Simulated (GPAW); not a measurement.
Runs of GPAW 26.7.0 on C. The structure is hexagonal, space group P6_3/mmc (No. 194). Conventional cell: a = 2.522 Å, b = 2.522 Å, c = 8.237 Å, α = 90.00°, β = 90.00°, γ = 120.00°. C (site symmetry 3m) is surrounded by 4 C at 1.54 Å. C (site symmetry 3m) has 4 C at 1.54 Å as nearest neighbours. This is a hexagonal form of diamond, not graphite.

```tsv
task	level	potentials or basis	cell	band path	band points	eigensolver	optimizer	fmax	gap on the mesh (eV)	pressure (GPa)	relaxed volume (Å³/atom)	largest force (eV/Å)
band structure	SOGGA	PAW data sets generated in the run's folder for this functional, pw	as given	GMKGALHA,LM,KH	80	-	-	-	4.27	-5.1	-	0.33
band structure	SCAN	GPAW PAW data sets (gpaw-data 1.2.1), pw	as given	GMKGALHA,LM,KH	60	-	-	-	4.81	-5.5	-	0.35
relaxation of cell and atoms	OLYP	PAW data sets generated in the run's folder for this functional, pw	relaxed to 5 GPa	-	-	davidson	LBFGS	0.01 eV/Å	4.57	5.0	-	-
relaxation of cell and atoms	RPBE+D3	the program's PAW data sets (release 1.2.1) made for this functional, pw	relaxed to 10 GPa	-	-	-	FIRE	0.01 eV/Å	4.57	9.9	-	0.01
relaxation of cell and atoms	MS2	GPAW PAW data sets (gpaw-data 1.2.1), pw	relaxed	-	-	-	BFGS	0.02 eV/Å	5.15	0.2	5.59	0.01
relaxation of cell and atoms	LDA	the program's PAW data sets (release 1.2.1) made for this functional, pw	relaxed	-	-	-	BFGS	0.05 eV/Å	4.59	0.2	(a)	-
relaxation of cell and atoms	BP86	PAW data sets generated in the run's folder for this functional, pw	relaxed	-	-	-	LBFGS	0.02 eV/Å	4.57	-0.2	(b)	0.01
```

Alike in all rows: no spin polarisation; k mesh 7 × 7 × 2; cutoff (eV) 800; smearing fermi-dirac 0.05 eV; the mesh is coarse, so values aren't converged.

Estimate the missing entries.

(a) 5.51; (b) 5.74.

Caveats: the real-space grid changes only in steps as the cell moves (some runs); an odd mesh through Γ misses points on the zone boundary, where band edges often lie (some runs); the PAW data sets were made with another functional, which shifts forces and pressure a little (some runs).

Runs at the PBE level aren't shown here.

Wall-clock times with 8 atoms in the input: LDA cell relaxation, 59 s; SOGGA band structure, 67 s; OLYP cell relaxation, 1.7 min; BP86 cell relaxation, 2 min; SCAN band structure, 3 min; RPBE+D3 cell relaxation, 4.7 min; MS2 cell relaxation, 8.3 min. They ran on one thread of various AMD EPYC and Intel Xeon processors. This isn't a like-for-like benchmark. The hosts were shared with other jobs.
